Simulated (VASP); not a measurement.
Wanted: the native input for a VASP 6.6.1 run.

- Task: single point
- Functional: PBE
- Dispersion: D3(BJ)
- Potentials or basis: VASP PAW PBE potentials, release 64 (Ag, I)
- Cutoff: 520 eV
- k mesh: 4 × 4 × 4
- Occupations: gaussian, width 0.1 eV
- Spin: no spin polarisation
- Dipole correction: no
- Further INCAR settings: ALGO = Normal; EDIFF = 1e-06; NBANDS = 26

The structure of AgI lies in POSCAR:

```
AgI
1.0
    4.4713877300      0.0000000000      0.0000000000
    0.0000000000      4.4713877300      0.0000000000
    0.0000000000      0.0000000000      6.6454011000
Ag I
2 2
Direct
    0.0000000000      0.0000000000      0.0000000000
    0.5000000000      0.5000000000      0.0000000000
    0.0000000000      0.5000000000      0.7208167600
    0.5000000000      0.0000000000      0.2791832400
```

Measurements of this composition are mostly on another form, of space group No. 229.

One way to write it, as run:

INCAR

```
PREC = Accurate
ENCUT = 520
EDIFF = 1E-6
ISMEAR = 0
SIGMA = 0.1
LREAL = F
LASPH = T
NELM = 80
ALGO = Normal
ISIF = 2
LWAVE = F
LCHARG = T
GGA = PE
IVDW = 12
LELF = T
LVHAR = T
NBANDS = 26
```

KPOINTS

```
regular mesh
0
Gamma
  4 4 4
```

Potentials or basis: VASP PAW PBE potentials, release 64 (Ag, I).

Run with:

```console
$ cat potpaw_PBE.64/Ag/POTCAR potpaw_PBE.64/I/POTCAR > POTCAR
$ mpirun -np 1 vasp_std > vasp.out
```

Results of the run:

```json
{
  "Pressure": "-1.1 GPa",
  "Largest force": "0.011 eV/Å",
  "Band gap on the k mesh": "1.48 eV, direct",
  "Dispersion energy per atom": "-0.338 eV"
}
```

Caveat: spin-orbit coupling is left out, which moves the levels of the heavy elements.

Wall time 65 s on 1 thread of Intel(R) Xeon(R) Platinum 8259CL CPU @ 2.50GHz (Skylake/Cascade Lake), with other jobs on the host, peak memory 0.27 GiB.
